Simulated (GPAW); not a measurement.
BaTiO3:

```
Ba Ti O
1.0
     3.99980    0.00000    0.00000
     0.00000    3.99980    0.00000
     0.00000    0.00000    4.01800
Ba Ti O
1 1 3
Direct
  0.00000 0.00000 0.00000
  0.50000 0.50000 0.49000
  0.00000 0.50000 0.51700
  0.50000 0.00000 0.51700
  0.50000 0.50000 0.01900
```

* Program: GPAW 26.7.0
* Task: relaxation of cell and atoms
* Functional: r2SCAN
* Dispersion: D4
* Potentials or basis: GPAW PAW data sets (gpaw-data 1.2.1)
* Cutoff: 800 eV
* Basis: pw
* k mesh: 4 × 4 × 4
* Occupations: fermi-dirac, width 0.05 eV
* Spin: no spin polarisation

At the start: pressure -0.3 GPa; volume 12.86 Å³/atom.

Question: How do energy, volume and symmetry change on relaxing?

Answer: Over 14 steps the energy falls by 4.4 meV/atom and the volume is 13.01 Å³/atom (+1.2 %); space group P4mm (No. 99, to 0.05 Å).

The path:
```tsv
step	energy change (eV)	largest force (eV/Å)	pressure (GPa)	volume (Å³)
1	0.0000	0.3761	-0.30	64.28
2	-0.0029	0.3159	-0.14	64.27
3	-0.0093	0.1142	0.96	64.22
4	-0.0102	0.0463	0.64	64.26
5	-0.0112	0.0574	0.47	64.32
6	-0.0165	0.1554	-0.38	64.72
7	-0.0193	0.1356	-0.67	65.01
8	-0.0206	0.0980	-0.60	65.16
9	-0.0211	0.0996	-0.48	65.17
10	-0.0220	0.0490	-0.23	65.13
11	-0.0222	0.0308	-0.20	65.11
12	-0.0222	0.0215	-0.19	65.10
13	-0.0222	0.0214	-0.16	65.09
14	-0.0222	0.0116	-0.08	65.05
```

Final structure:
```xyz
5
Lattice="3.9765 0.0000 0.0000 0.0000 3.9765 0.0000 0.0000 0.0000 4.1141" Properties=species:S:1:pos:R:3 pbc="T T T"
Ba    0.0000    0.0000   -0.0155
Ti    1.9883    1.9883    1.9672
O     0.0000    1.9883    2.1327
O     1.9883    0.0000    2.1327
O     1.9883    1.9883    0.1423
```

Caveat: the k mesh is coarse; the real-space grid changes only in steps as the cell moves; the PAW data sets were made with another functional, which shifts forces and pressure a little.

The r2SCAN+D4 cell relaxation behind this (5 atoms in its input) took 30 min (wall time) on one thread of Arm Neoverse V2. The host was shared, so the time is rough.
